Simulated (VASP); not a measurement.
Set up this calculation in VASP 6.6.1, as the native input.

```
Task                   : single point
Functional             : PBE
Potentials or basis    : VASP PAW PBE potentials, release 64 (K_sv, Co, F)
Cutoff                 : 520 eV
k mesh                 : 5 × 5 × 5
Occupations            : gaussian, width 0.05 eV
Spin                   : collinear spin, typed start
Starting moments       : [0.0, 3.0, 0.0, 0.0, 0.0] μB
Hubbard terms          : Co d U = 3.0 eV
Dipole correction      : no
Further INCAR settings : ALGO = Normal; EDIFF = 1e-06; NBANDS = 32
```

The structure of KCoF3 lies in POSCAR:

```
KCoF3
1.0
    4.0709990000      0.0000000000      0.0000000000
    0.0000000000      4.0709990000      0.0000000000
    0.0000000000      0.0000000000      4.0709990000
K Co F
1 1 3
Direct
    0.0000000000      0.0000000000      0.0000000000
    0.5000000000      0.5000000000      0.5000000000
    0.0000000000      0.5000000000      0.5000000000
    0.5000000000      0.0000000000      0.5000000000
    0.5000000000      0.5000000000      0.0000000000
```

The input as run:

INCAR

```
  PREC = Accurate
  ENCUT = 520
  EDIFF = 1E-6
  ISMEAR = 0
  SIGMA = 0.05
  LREAL = False
  LASPH = True
  NELM = 150
  ALGO = Normal
  ISIF = 2
  LWAVE = False
  LCHARG = False
  ISPIN = 2
  MAGMOM = 0 3 0 0 0
  LORBIT = 11
  LMAXMIX = 4
  LDAU = True
  LDAUTYPE = 2
  LDAUL = -1 2 -1
  LDAUU = 0 3 0
  LDAUJ = 0 0 0
  LDAUPRINT = 1
  GGA = PE
  NBANDS = 32
```

KPOINTS

```
Automatic mesh
0
Gamma
  5 5 5
```

Potentials or basis: VASP PAW PBE potentials, release 64 (K_sv, Co, F).

The run is started by

```console
$ cat potpaw_PBE.64/K_sv/POTCAR potpaw_PBE.64/Co/POTCAR potpaw_PBE.64/F/POTCAR > POTCAR
$ mpirun -np 1 vasp_std > vasp.out
```

It gave:

- Pressure: 1.8 GPa
- Band gap on the k mesh: none (metal or under the smearing width)
- Net moment: 3.00 μB per cell
- Site moments: K -0.00; Co +2.77; F +0.07 μB
- Valence electrons inside the program's atomic spheres: K 7.57; Co 7.71; F 6.10

Caveat: a cell with one magnetic atom can't hold antiferromagnetic order, which such compounds often take.

It took 41 s on 1 thread of Intel(R) Xeon(R) Platinum 8259CL CPU @ 2.50GHz (Skylake/Cascade Lake), with other jobs on the host, peak memory 0.2 GiB.
